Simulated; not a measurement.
# Fe2O3 (Hematite) (R-3c): settings compared, part 2 of 2

## Step 3: Band structure, PBE, collinear spin, ferromagnetic start

Input file input.yaml:

```yaml
crystal:
  lattice:
    - [2.519, 1.4543453281, 4.5906666667]
    - [-2.519, 1.4543453281, 4.5906666667]
    - [0.0, -2.9086906562, 4.5906666667]
  atoms:
    - { symbol: Fe, position: [0.3553, 0.3553, 0.3553], spin: 3.0 }
    - { symbol: Fe, position: [0.1447, 0.1447, 0.1447], spin: 3.0 }
    - { symbol: Fe, position: [0.6447, 0.6447, 0.6447], spin: 3.0 }
    - { symbol: Fe, position: [0.8553, 0.8553, 0.8553], spin: 3.0 }
    - { symbol: O, position: [0.5559, 0.25, 0.9441] }
    - { symbol: O, position: [0.25, 0.9441, 0.5559] }
    - { symbol: O, position: [0.9441, 0.5559, 0.25] }
    - { symbol: O, position: [0.4441, 0.75, 0.0559] }
    - { symbol: O, position: [0.75, 0.0559, 0.4441] }
    - { symbol: O, position: [0.0559, 0.4441, 0.75] }
hamiltonian:
  xc: pbe
  pseudopotentials: { kind: paw }
magnetization:
  spin_polarized: true
kpoints:
  mp_grid: { grid: [7, 7, 7] }
  band_path:
    path:
      - [[0.0, 0.0, 0.0], [0.5, 0.0, 0.0], [0.5, 0.2335768627, -0.2335768627]]
      - [[0.7664231373, 0.5, 0.2335768627], [0.5, 0.5, 0.5], [0.0, 0.0, 0.0], [0.3667884314, 0.0, -0.3667884314]]
      - [[0.6332115686, 0.3667884314, 0.0], [0.5, 0.5, 0.0], [0.6332115686, 0.6332115686, 0.2335768627], [0.5, 0.5, 0.5]]
      - [[0.5, 0.0, 0.0], [0.7664231373, 0.3667884314, 0.3667884314]]
    npoints: 10
scf:
  occupations: { method: fermi_dirac, width: 0.05 }
  n_extra_bands: 25
output:
  forces: true
  stress: true
  eigenvalues: true
  fatbands: false
  write_density: true
  write_potential: true
  elf: true
  volumetric_format: npy
```

Potentials or basis: built-in PAW.

Launch:

```bash
dft run input.yaml --threads 4 --pin off --max-ram 11264MiB --backend cpu --events-out ev --progress --plain --runs-dir out
```

Log:

```text
Warning: RAYON_NUM_THREADS=4 ignored (pool sized by the plan → 4); use --threads N
scf.n_extra_bands = 25 over 50 filled bands (N_el = 100.0): the run solves 75 bands
Engine: dft, x86_64-unknown-linux-gnu
Pseudopotentials: kind: paw
Pseudopotential: Fe, paw, valence charge 16, recommended cutoff 420 eV (normal), Fe.paw
Pseudopotential: O, paw, valence charge 6, recommended cutoff 420 eV (normal), O.paw
Functional definition: PBE
  parameter kappa = 0.804
  parameter beta = 0.06672455060314922
  exchange = pbe_x(kappa = kappa, mu = beta*pi^2/3)
  correlation = pbe_c(beta = beta)
Crystal: 10 atoms, lattice volume = 100.907 Å³
Basis set: ecut = 420 eV, 1947 PW (Γ), exchange–correlation on 80×80×80 points (8 copies of the dense FFT grid, shifted against one another)
Bands: 75, of which v1, the nominal top of the filled ones, is band 50 counted from 1 (49 counted from 0)
[... 70 lines left out ...]
  Σ components = -21322.578315   (vs F -21322.578315, Δ=0.00e0)
--- Forces (eV/Å), atoms counted from 1 ---
  atom   1  Fe    -0.00000000    -0.00000000    -0.87313526
  atom   2  Fe    -0.00000000     0.00000000     0.87313526
  atom   3  Fe     0.00000000     0.00000000     0.87313526
  atom   4  Fe     0.00000000    -0.00000000    -0.87313526
  atom   5  O      0.06286320     0.10888225    -0.00000000
  atom   6  O      0.06286320    -0.10888225     0.00000000
  atom   7  O     -0.12572639     0.00000000     0.00000000
  atom   8  O     -0.06286320    -0.10888225     0.00000000
  atom   9  O     -0.06286320     0.10888225    -0.00000000
  atom  10  O      0.12572639     0.00000000    -0.00000000
  max |Σ_I F_I| component: 4.63e-18 eV/Å
--- Stress (GPa, compression-positive) ---
       -3.910535       0.000000      -0.000000
        0.000000      -3.910535      -0.000000
        0.000000       0.000000      -4.237765
  P = ⅓ Tr σ = -4.0196 GPa (-40.196 kbar)
--- Band table (eV; the first three rows and the last of 88) ---
  k-point 0 ↑: bands = ["-78.4534", "-78.4507", "-78.4492", "-78.4470", "-44.5113", "-44.5044", "-44.4810", "-44.4804", "-44.4635", "-44.4635", "-44.4612", "-44.4612", "-44.4402", "-44.4402", "-44.4354", "-44.4354", "-8.6234", "-7.1090", "-7.0267", "-7.0267", "-7.0019", "-7.0019", "3.7750", "4.7451", "4.7451", "4.7828", "4.7828", "4.8411", "5.5376", "5.5376", "5.6837", "5.8358", "5.8358", "6.7103", "7.0020", "7.0020", "7.2683", "7.6775", "7.8443", "7.8443", "8.1912", "8.1912", "8.3928", "8.4961", "8.4961", "8.5540", "8.5916", "8.5916", "9.2730", "9.8627", "9.8627", "10.0855", "10.4193", "10.4193", "10.8342", "10.8342", "11.7195", "11.7195", "12.2725", "12.2725", "15.2795", "19.2719", "21.3850", "21.9031", "22.5734", "22.6208", "22.6208", "23.1491", "23.1491", "23.4001", "23.6952", "23.8071", "23.8071", "25.0545", "25.0545"]
  k-point 1 ↑: bands = ["-78.4532", "-78.4506", "-78.4493", "-78.4472", "-44.5109", "-44.5045", "-44.4812", "-44.4808", "-44.4635", "-44.4633", "-44.4615", "-44.4601", "-44.4397", "-44.4396", "-44.4373", "-44.4353", "-8.5470", "-7.1507", "-7.0556", "-7.0436", "-7.0177", "-6.9987", "3.8442", "4.6077", "4.6782", "4.8125", "4.8154", "4.8696", "5.5347", "5.5752", "5.6789", "5.7873", "5.9420", "6.6554", "6.8552", "7.1306", "7.3967", "7.6845", "7.7676", "7.9498", "8.1517", "8.2452", "8.3299", "8.4484", "8.5277", "8.5527", "8.6231", "8.7681", "9.2308", "9.7419", "9.7598", "9.9732", "10.4150", "10.4805", "10.8812", "10.9557", "11.6851", "11.7082", "12.1285", "12.1619", "15.6818", "19.5938", "21.0856", "21.3854", "21.8940", "22.1091", "22.9632", "23.0406", "23.5856", "23.6772", "23.9105", "24.1288", "24.1451", "25.2817", "25.4157"]
  k-point 2 ↑: bands = ["-78.4526", "-78.4504", "-78.4496", "-78.4477", "-44.5098", "-44.5052", "-44.4818", "-44.4818", "-44.4637", "-44.4636", "-44.4609", "-44.4562", "-44.4421", "-44.4396", "-44.4380", "-44.4352", "-8.3312", "-7.3487", "-7.0714", "-7.0705", "-7.0417", "-7.0041", "3.9766", "4.5047", "4.5766", "4.7917", "4.8707", "4.9588", "5.4772", "5.6020", "5.6114", "5.9283", "6.1566", "6.4139", "6.7867", "7.0861", "7.5076", "7.6156", "7.7602", "7.8110", "8.1468", "8.1615", "8.4735", "8.5620", "8.6411", "8.6974", "8.8321", "9.0005", "9.1221", "9.4259", "9.5335", "9.7939", "10.5561", "10.5997", "11.0011", "11.1836", "11.5828", "11.6075", "11.8217", "11.8904", "16.6706", "20.1661", "20.4761", "20.6480", "21.0444", "21.8995", "22.9767", "23.2691", "23.3964", "23.6772", "24.0762", "25.1334", "25.1714", "25.6777", "26.2225"]
  k-point 43 ↓: bands = ["-74.7377", "-74.7375", "-74.7333", "-74.7331", "-40.8809", "-40.8793", "-40.8745", "-40.8730", "-40.8494", "-40.8480", "-40.8458", "-40.8435", "-40.8103", "-40.8095", "-40.7843", "-40.7841", "-7.6252", "-7.5219", "-6.7719", "-6.7281", "-6.6737", "-6.6444", "5.2140", "5.2976", "5.5786", "5.6799", "6.0478", "6.1176", "6.1582", "6.3267", "6.5975", "6.6761", "6.8345", "6.8881", "7.9593", "8.0588", "8.2644", "8.3860", "8.5470", "8.7173", "11.4632", "11.4662", "11.5288", "11.5547", "11.7375", "11.8350", "11.8772", "11.9438", "11.9966", "12.0659", "12.2636", "12.3268", "13.1258", "13.2084", "13.3769", "13.4919", "13.7711", "13.9284", "14.1489", "14.2072", "18.5499", "18.8343", "22.1064", "22.3461", "22.7345", "23.1526", "23.3842", "23.9090", "24.0090", "24.2331", "25.4287", "25.8263", "25.8436", "26.2766", "26.3032"]
```

rho_z.tsv:

```text
# z_ang	rho[e/angstrom^3]	rho_spin[e/angstrom^3]
# format = dft-planar-average/11
# lattice	2.519000000	1.454345328	4.590666667
# lattice	-2.519000000	1.454345328	4.590666667
# lattice	0.000000000	-2.908690656	4.590666667
# sites	10
# site	26	0.000000000	0.000000000	4.893191600
# site	26	0.000000000	0.000000000	1.992808400
# site	26	0.000000000	0.000000000	8.878808400
# site	26	0.000000000	0.000000000	11.779191600
# site	8	0.770562100	-1.574037949	8.033666667
# site	8	-1.748437900	0.119692621	8.033666667
# site	8	0.977875800	1.454345328	8.033666667
# site	8	-0.770562100	1.574037949	5.738333333
# site	8	1.748437900	-0.119692621	5.738333333
# site	8	-0.977875800	-1.454345328	5.738333333
0.000000	7.507093e-1	7.016525e-2
0.135865	7.752848e-1	7.606687e-2
0.271729	8.471439e-1	9.388391e-2
0.407594	9.555607e-1	1.223639e-1
0.543458	1.072732e0	1.555642e-1
0.679323	1.157067e0	1.821044e-1
[... 32 lines left out ...]
5.162855	8.471439e-1	9.388391e-2
5.298719	7.752848e-1	7.606687e-2
```

It took 98 s on 4 threads of Intel Xeon at 2.70GHz, shared host; peak memory 2.2 GiB.

What came out:

```
Free energy            : -21322.5783 eV
Pressure               : -4.0 GPa
Largest force          : 0.873 eV/Å
Band gap on the k mesh : none (metal or under the smearing width)
Net moment             : 14.09 μB per cell
Absolute moment        : 14.10 μB per cell
Site moments           : Fe +2.93; O +0.17 μB
```

Forces on the atoms (eV/Å):
```
Fe   0.000  0.000 -0.873
Fe   0.000  0.000  0.873
Fe   0.000  0.000  0.873
Fe   0.000  0.000 -0.873
O    0.063  0.109  0.000
O    0.063 -0.109  0.000
O   -0.126  0.000  0.000
O   -0.063 -0.109  0.000
O   -0.063  0.109  0.000
O    0.126  0.000  0.000
```

Levels at the corners of the path, in eV from the Fermi level:
Spin up:
```tsv
point	band 54	band 55	band 56	band 57	band 58	band 59	band 60	band 61
Γ	-1.12	-0.70	-0.70	0.18	0.18	0.74	0.74	3.74
L	-0.64	-0.38	-0.38	-0.25	-0.25	0.15	0.15	6.98
B1	-1.37	-0.58	-0.58	0.07	0.07	0.38	0.38	7.80
B	-1.37	-0.58	-0.58	0.07	0.07	0.38	0.38	7.80
Z	-0.88	-0.88	-0.88	0.26	0.26	0.26	0.26	6.30
Γ	-1.12	-0.70	-0.70	0.18	0.18	0.74	0.74	3.74
X	-1.12	-0.85	-0.22	-0.16	0.18	0.29	0.50	7.61
Q	-1.12	-0.85	-0.22	-0.16	0.18	0.29	0.50	7.61
F	-0.99	-0.98	-0.64	-0.06	0.27	0.35	0.52	7.45
P1	-0.98	-0.84	-0.41	-0.05	-0.02	0.25	0.50	7.67
Z	-0.88	-0.88	-0.88	0.26	0.26	0.26	0.26	6.30
L	-0.64	-0.38	-0.38	-0.25	-0.25	0.15	0.15	6.98
P	-0.98	-0.84	-0.41	-0.05	-0.02	0.25	0.50	7.67
```
Spin down:
| point | band 40 | band 41 | band 42 | band 43 | band 44 | band 45 | band 46 | band 47 |
| --- | --- | --- | --- | --- | --- | --- | --- | --- |
| Γ | -2.51 | -0.24 | -0.24 | -0.19 | 0.07 | 0.07 | 0.10 | 0.10 |
| L | -2.56 | -0.46 | -0.46 | 0.20 | 0.20 | 0.37 | 0.37 | 0.46 |
| B1 | -2.75 | -0.43 | -0.43 | -0.05 | -0.05 | 0.26 | 0.26 | 0.49 |
| B | -2.75 | -0.43 | -0.43 | -0.05 | -0.05 | 0.26 | 0.26 | 0.49 |
| Z | -3.03 | 0.01 | 0.01 | 0.01 | 0.01 | 0.35 | 0.35 | 0.38 |
| Γ | -2.51 | -0.24 | -0.24 | -0.19 | 0.07 | 0.07 | 0.10 | 0.10 |
| X | -2.58 | -0.53 | -0.45 | -0.03 | -0.03 | 0.21 | 0.38 | 0.39 |
| Q | -2.58 | -0.53 | -0.45 | -0.03 | -0.03 | 0.21 | 0.38 | 0.39 |
| F | -2.66 | -0.38 | -0.37 | -0.17 | -0.10 | 0.19 | 0.32 | 0.34 |
| P1 | -2.66 | -0.37 | -0.31 | -0.21 | 0.04 | 0.29 | 0.33 | 0.35 |
| Z | -3.03 | 0.01 | 0.01 | 0.01 | 0.01 | 0.35 | 0.35 | 0.38 |
| L | -2.56 | -0.46 | -0.46 | 0.20 | 0.20 | 0.37 | 0.37 | 0.46 |
| P | -2.66 | -0.37 | -0.31 | -0.21 | 0.04 | 0.29 | 0.33 | 0.35 |

Caveat: the magnetic or orbital state may not be the lowest; the pressure holds a Pulay correction of +0.7 GPa for the finite cutoff; semilocal functionals often make such compounds metallic where correlation or magnetic order opens a gap, which also shifts bond lengths; only a ferromagnetic start was run, and an antiferromagnetic order may lie lower in energy. With open d or f shells a metallic result of PBE can be an artefact of self-interaction; +U or a hybrid may open a gap.
